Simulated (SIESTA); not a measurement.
## LaAs under changes of volume

One of the cells (29.672 Å³/atom); the others are scaled copies at fixed shape and fractional positions:

```
La As
1.0
     0.00000    3.09587    3.09587
     3.09587    0.00000    3.09587
     3.09587    3.09587    0.00000
La As
1 1
Direct
  0.50000 0.50000 0.50000
  0.00000 0.00000 0.00000
```

```yaml
Program: SIESTA 5.4.2
Functional: PBE
Potentials_or_basis: PseudoDojo 0.4 standard (PBE files)
Basis: DZP (energy shift 0.002 Ry; radii capped at 9.5 bohr)
Grid_cutoff: 800 Ry
Energy_shift: 0.002 Ry
k_mesh: 8 × 8 × 8
Occupations: fermi-dirac, width 0.05 eV
Spin: no spin polarisation
```

```csv
volume (Å³/atom),energy over the lowest point (meV/atom),pressure (GPa)
27.345,67.41,8.2
27.927,?,?
28.508,22.53,4.3
29.672,2.30,1.4
30.254,0.00,0.0
30.836,2.29,-1.2
```

Question: What does the run at 27.927 Å³/atom give?

Answer: Energy over the lowest point 41.16 meV/atom; pressure 6.2 GPa.

Worked out: A Birch-Murnaghan fit of order 3 (a polynomial in V^(-2/3)) to the other rows has its minimum at 30.25 Å³/atom with B0 = V·E''(V) = 65 GPa and B' = 4.1. It gives 41.55 meV/atom at 27.927 Å³/atom, against the run's 41.16, and -dE/dV = 6.1 GPa, against 6.2.

Energies are extrapolated to zero smearing.

Caveats: semicore shells carry a single zeta, which can move pressures by several GPa and volumes by a few percent; the basis of atomic orbitals isn't converged, which shifts pressures, moduli and gaps.

Timing: 6 timed runs behind this (PBE single point; inputs of 2 atoms) took 61 to 69 s of wall time each (median 67 s), on one thread of Arm Neoverse V1. Launch command of the longest: `siesta < LaAs.fdf > LaAs.out 2>&1`. The hosts were shared with other jobs, which can slow a run.
